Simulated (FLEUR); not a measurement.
# Te2Pd (Merenskyite) (P-3m1) in FLEUR: convergence with k mesh

Aim: find how far k mesh must go before the results for Te2Pd (Merenskyite) settle, at PBE. This setting moves, with any that are tied to it; all else stays.

Everything below comes from runs of FLEUR MaX-R8.1 (later development tree). Logs are shortened: lines on timing, memory, paths and dates and some standing lists are left out, and cuts for length are marked.

## Step 1: The crystal as given

The structure is trigonal, space group P-3m1 (No. 164). Conventional cell: a = 4.037 Å, b = 4.037 Å, c = 5.126 Å, α = 90.00°, β = 90.00°, γ = 120.00°. Around Te (site symmetry 3m) lie 3 Pd at 2.66 Å. Around Pd (site symmetry -3m) lie 6 Te at 2.66 Å.

## Step 2: With k mesh 2 × 2 × 1

The input, inp.xml:

```xml
<?xml version="1.0" encoding="UTF-8" standalone="no"?>
<fleurInput fleurInputVersion="0.39">
   <comment>
      Te2Pd                                                                                               
   </comment>
   <calculationSetup>
      <cutoffs Kmax="4.5" Gmax="13.9" GmaxXC="13.9" numbands="0"/>
      <scfLoop itmax="60" minDistance="0.00001" maxIterBroyd="15" imix="Anderson" alpha="0.05" precondParam="0.0" spinf="2.0" sdNocoIR="T"/>
      <coreElectrons ctail="T" frcor="F" kcrel="0" coretail_lmax="0"/>
      <xcFunctional name="pbe" relativisticCorrections="F"/>
      <magnetism jspins="1"/>
      <soc l_soc="F" theta="0.0" phi="0.0" spav="F"/>
      <expertModes spex="0" secvar="F"/>
      <geometryOptimization l_f="T" forcealpha="1.0" forcemix="BFGS" epsdisp="0.0005" epsforce="0.0002"/>
      <ldaU l_linMix="F" mixParam="0.05" spinf="1.0"/>
   </calculationSetup>
   <cell>
      <bzIntegration valenceElectrons="62.0" mode="hist" fermiSmearingEnergy="0.00183747">
         <kPointListSelection listName="default-1"/>
         <!-- k-points included here -->
         <xi:include xmlns:xi="http://www.w3.org/2001/XInclude" href="kpts.xml"> </xi:include>
      </bzIntegration>
      <!-- symmetry operations included here -->
      <xi:include xmlns:xi="http://www.w3.org/2001/XInclude" href="sym.xml"> </xi:include>
      <bulkLattice scale="1.0">
         <bravaisMatrix>
            <row-1>    7.6278795019479002     0.0000000000000000     0.0000000000000000</row-1>
            <row-2>   -3.8139397509739501     6.6059374257390404     0.0000000000000000</row-2>
            <row-3>    0.0000000000000000     0.0000000000000000     9.6871140599245198</row-3>
         </bravaisMatrix>
      </bulkLattice>
   </cell>
   <atomSpecies>
[... 18 lines left out ...]
         <mtSphere radius="2.43" gridPoints="811" logIncrement="0.016"/>
         <atomicCutoffs lmax="10" lnonsphr="10"/>
         <electronConfig flipSpins="F">
            <coreConfig>(1s1/2) (2s1/2) (2p1/2) (2p3/2) (3s1/2) (3p1/2) (3p3/2) (3d3/2) (3d5/2)</coreConfig>
            <valenceConfig>(4s1/2) (4p1/2) (4p3/2) (5s1/2) (4d3/2) (4d5/2)</valenceConfig>
            <stateOccupation state="(5s1/2)" spinUp="0.500000" spinDown="0.500000"/>
            <stateOccupation state="(4d3/2)" spinUp="1.800000" spinDown="1.800000"/>
            <stateOccupation state="(4d5/2)" spinUp="2.700000" spinDown="2.700000"/>
         </electronConfig>
         <energyParameters s="5" p="5" d="4" f="4"/>
         <lo type="SCLO" l="0" n="4" eDeriv="0"/>
         <lo type="SCLO" l="1" n="4" eDeriv="0"/>
         <lo type="SCLO" l="1" n="4" eDeriv="1"/>
         <lo type="SCLO" l="2" n="4" eDeriv="2"/>
         <lo type="SCLO" l="3" n="4" eDeriv="2"/>
      </species>
   </atomSpecies>
   <atomGroups>
      <atomGroup species="Tellurium (Te)">
         <relPos label="                   1">-1.000/3.000 1.000/3.000 -1.000/4.000</relPos>
         <relPos label="                   2">1.000/3.000 -1.000/3.000 1.000/4.000</relPos>
         <force calculate="T" relaxXYZ="TTT"/>
      </atomGroup>
      <atomGroup species="Palladium (Pd)">
         <relPos label="                   3">.0000000000 .0000000000 .0000000000</relPos>
         <force calculate="T" relaxXYZ="TTT"/>
      </atomGroup>
   </atomGroups>
   <output dos="F" band="F" slice="F">
      <checks vchk="F" cdinf="F"/>
      <bandDOS minEnergy="-.5*Htr" maxEnergy="0.5*Htr" sigma="0.015" storeEVData="T"/>
      <vacuumDOS vacdos="F" integ="F" star="F" nstars="0" locx1="0.0" locy1="0.0" locx2="0.0" locy2="0.0" nstm="0" tworkf="0.0"/>
      <unfoldingBand unfoldBand="F" supercellX="1" supercellY="1" supercellZ="1"/>
      <plotting iplot="0" polar="F">
         <plot TwoD="T" vec1="  1.0  0.0  0.0" vec2="  0.0  1.0  0.0" vec3="  0.0  0.0  1.0" zero="  0.0  0.0  0.0" file="plot"/>
      </plotting>
      <chargeDensitySlicing numkpt="0" minEigenval="0.0" maxEigenval="0.0" nnne="0" pallst="F"/>
      <specialOutput eonly="F"/>
      <moessbauerParams electricFieldGradient="T" isomerShift="T" coreHyperfine="T" valenceHyperfine="T"/>
      <magneticCircularDichroism mcd="F" energyLo="-10.0" energyUp="0.0"/>
   </output>
  <!-- We include the file relax.xml here to enable relaxations (see documentation) -->
  <xi:include xmlns:xi="http://www.w3.org/2001/XInclude" href="relax.xml"> <xi:fallback/> </xi:include>
</fleurInput>
```

The input, crystal.txt:

```
Te2Pd
&input cartesian=F /
4.0365000000  0.0000000000  0.0000000000
-2.0182500000  3.4957115424  0.0000000000
0.0000000000  0.0000000000  5.1262000000
1.8897261246
1.0 1.0 1.0

3
52 0.6666666667  0.3333333333  0.7500000000
52 0.3333333333  0.6666666667  0.2500000000
46 0.0000000000  0.0000000000  0.0000000000

&kpt div1=2 div2=2 div3=1 gamma=T /
```

Potentials or basis: all-electron, FLAPW.

The run is started by

```sh
> inpgen -f crystal.txt -profile fastHighL
> # inp.xml edited to the form shown
> fleur_MPI
```

It took 8 s on 1 thread of AMD EPYC (Zen 3), shared host; peak memory 0.08 GiB.

No converged result was reached.

## Step 3: With k mesh 3 × 3 × 2

inp.xml is that of step 2.

crystal.txt: that of step 2 with these lines changed.

```diff
@@ -13,2 +13,2 @@
 
-&kpt div1=2 div2=2 div3=1 gamma=T /
+&kpt div1=3 div2=3 div3=2 gamma=T /
```

Potentials or basis: all-electron, FLAPW.

The run is started by

```sh
> inpgen -f crystal.txt -profile fastHighL
> # inp.xml edited to the form shown
> fleur_MPI
```

Standard output:

```text
Welcome to FLEUR        (www.flapw.de)
      MaX-Release 8.1          (www.max-centre.eu)

 ========== k-point set info ==========
 Selected k-point list: default-1
 k-point list type: mesh
 3 x 3 x 2
 Number of k points: 6

 ------------Calculation Setup---------------------------
 Number of MPI-tasks      :            1
 Number of PE/node        :            1
 Number of OMP-threads    :            1
 Most efficient MPI parallelization for:
           1           2           3           6
 Additional eigenvalue parallelization possible
 Number of basis functions:          896
 Approximate size of matrices (H+S) per k-point:         0.012 GB
 --------------------------------------------------------
 Iteration:     1   Distance:       9.47452689 me/bohr^3
 Iteration:     2   Distance:       8.02195122 me/bohr^3
 Iteration:     3   Distance:       4.82631834 me/bohr^3
 Iteration:     4   Distance:       3.33845182 me/bohr^3
 Iteration:     5   Distance:       2.37724699 me/bohr^3
 Iteration:     6   Distance:       0.56081510 me/bohr^3
 Iteration:     7   Distance:       0.40142784 me/bohr^3
 Iteration:     8   Distance:       0.10024694 me/bohr^3
 Iteration:     9   Distance:       0.08690630 me/bohr^3
 Iteration:    10   Distance:       0.01736951 me/bohr^3
 Iteration:    11   Distance:       0.01197133 me/bohr^3
 Iteration:    12   Distance:       0.00429470 me/bohr^3
 Iteration:    13   Distance:       0.00062593 me/bohr^3
 Iteration:    14   Distance:       0.00045894 me/bohr^3
 Iteration:    15   Distance:       0.00006080 me/bohr^3
 Iteration:    16   Distance:       0.00005609 me/bohr^3
 Iteration:    17   Distance:       0.00002524 me/bohr^3
 Iteration:    18   Distance:       0.00001246 me/bohr^3
 Iteration:    19   Distance:       0.00000519 me/bohr^3
 Reset of history

 ********************************************************************
 Run finished successfully
 Stop message:
   Structural relaxation: new displacements generated
 ********************************************************************
```

Run time: 2.6 min. Hardware: 1 thread of AMD EPYC (Zen 3), shared host; peak memory 0.09 GiB.

Results:

```
Free energy                                           : -507240.8397 eV
Largest force                                         : 0.862 eV/Å
Band gap on the k mesh                                : none (metal or under the smearing width)
Valence electrons inside the program's atomic spheres : Te 18.58; Pd 16.80 (radii Te 2.18, Pd 2.43 bohr)
```

## Step 4: With k mesh 4 × 4 × 3

inp.xml is that of step 3.

crystal.txt: that of step 3 with these lines changed.

```diff
@@ -13,2 +13,2 @@
 
-&kpt div1=3 div2=3 div3=2 gamma=T /
+&kpt div1=4 div2=4 div3=3 gamma=T /
```

The run is started by

```sh
> inpgen -f crystal.txt -profile fastHighL
> # inp.xml edited to the form shown
> fleur_MPI
```

It took 3.3 min on 1 thread of AMD EPYC (Zen 3), shared host; peak memory 0.09 GiB.

Results:

* Free energy: -507241.0352 eV
* Largest force: 0.686 eV/Å
* Band gap on the k mesh: none (metal or under the smearing width)
* Valence electrons inside the program's atomic spheres: Te 18.58; Pd 16.80 (radii Te 2.18, Pd 2.43 bohr)

## Step 5: With k mesh 6 × 6 × 4

inp.xml is that of step 4.

crystal.txt: that of step 4 with these lines changed.

```diff
@@ -13,2 +13,2 @@
 
-&kpt div1=4 div2=4 div3=3 gamma=T /
+&kpt div1=6 div2=6 div3=4 gamma=T /
```

The run is started by

```sh
> inpgen -f crystal.txt -profile fastHighL
> # inp.xml edited to the form shown
> fleur_MPI
```

It took 7 min on 1 thread of AMD EPYC (Zen 3), shared host; peak memory 0.09 GiB.

Results:

| Quantity | Value |
| --- | --- |
| Free energy | -507240.9842 eV |
| Largest force | 0.953 eV/Å |
| Band gap on the k mesh | none (metal or under the smearing width) |
| Valence electrons inside the program's atomic spheres | Te 18.58; Pd 16.81 (radii Te 2.18, Pd 2.43 bohr) |

## Step 6: With k mesh 7 × 7 × 4

inp.xml is that of step 5.

crystal.txt: that of step 5 with these lines changed.

```diff
@@ -13,2 +13,2 @@
 
-&kpt div1=6 div2=6 div3=4 gamma=T /
+&kpt div1=7 div2=7 div3=4 gamma=T /
```

Potentials or basis: all-electron, FLAPW.

The run is started by

```sh
> inpgen -f crystal.txt -profile fastHighL
> # inp.xml edited to the form shown
> fleur_MPI
```

Wall time 8.6 min (1 thread of AMD EPYC (Zen 3), shared host); peak memory 0.09 GiB.

What came out:

```
Free energy                                           : -507241.0001 eV
Largest force                                         : 0.929 eV/Å
Band gap on the k mesh                                : none (metal or under the smearing width)
Valence electrons inside the program's atomic spheres : Te 18.58; Pd 16.80 (radii Te 2.18, Pd 2.43 bohr)
```

## Step 7: With k mesh 8 × 8 × 5

inp.xml is that of step 6.

crystal.txt: that of step 6 with these lines changed.

```diff
@@ -13,2 +13,2 @@
 
-&kpt div1=7 div2=7 div3=4 gamma=T /
+&kpt div1=8 div2=8 div3=5 gamma=T /
```

The run is started by

```sh
> inpgen -f crystal.txt -profile fastHighL
> # inp.xml edited to the form shown
> fleur_MPI
```

Run time: 12 min. Hardware: 1 thread of AMD EPYC (Zen 3), shared host; peak memory 0.1 GiB.

What came out:

| Property | Result |
| --- | --- |
| Free energy | -507240.9885 eV |
| Largest force | 0.943 eV/Å |
| Band gap on the k mesh | none (metal or under the smearing width) |
| Valence electrons inside the program's atomic spheres | Te 18.58; Pd 16.80 (radii Te 2.18, Pd 2.43 bohr) |

## Step 8: With k mesh 10 × 10 × 6

inp.xml is that of step 7.

crystal.txt: that of step 7 with these lines changed.

```diff
@@ -13,2 +13,2 @@
 
-&kpt div1=8 div2=8 div3=5 gamma=T /
+&kpt div1=10 div2=10 div3=6 gamma=T /
```

The run is started by

```sh
> inpgen -f crystal.txt -profile fastHighL
> # inp.xml edited to the form shown
> fleur_MPI
```

Wall time 18 min (1 thread of AMD EPYC (Zen 3), shared host).

The calculation hadn't finished when its time ran out.

## Step 9: With k mesh 12 × 12 × 8

inp.xml is that of step 8.

crystal.txt: that of step 8 with these lines changed.

```diff
@@ -13,2 +13,2 @@
 
-&kpt div1=10 div2=10 div3=6 gamma=T /
+&kpt div1=12 div2=12 div3=8 gamma=T /
```

Potentials or basis: all-electron, FLAPW.

The run is started by

```sh
> inpgen -f crystal.txt -profile fastHighL
> # inp.xml edited to the form shown
> fleur_MPI
```

It took 18 min on 1 thread of AMD EPYC (Zen 3), shared host.

The run was cut off at its time limit.

## Step 10: The series at a glance

| k mesh | energy less the tightest run, at zero smearing (meV/atom) | largest force (eV/Å) | SCF cycles | CPU time (s) | peak memory (GiB) |
| --- | --- | --- | --- | --- | --- |
| 2 × 2 × 1 | not converged | - | - | - | - |
| 3 × 3 × 2 | 52.40 | 0.862 | 20 | 130 | 0.09 |
| 4 × 4 × 3 | -16.13 | 0.686 | 20 | 180 | 0.09 |
| 6 × 6 × 4 | 1.37 | 0.953 | 20 | 380 | 0.09 |
| 7 × 7 × 4 | -4.39 | 0.929 | 19 | 420 | 0.09 |
| 8 × 8 × 5 | 0.00 | 0.943 | 20 | 630 | 0.1 |
| 10 × 10 × 6 | timed out after 1100 s | - | - | - | - |
| 12 × 12 × 8 | timed out after 1100 s | - | - | - | - |

Not settled before the last step: the energy (to 1 meV/atom), the largest force (to 0.005 eV/Å). Meshes of other sizes hit other points, so gaps and Fermi surfaces needn't settle smoothly. The tightest run that finished is the yardstick and may itself not be fully converged.

Caveats: the cell's inner coordinates are idealised or old, which leaves forces on the atoms.
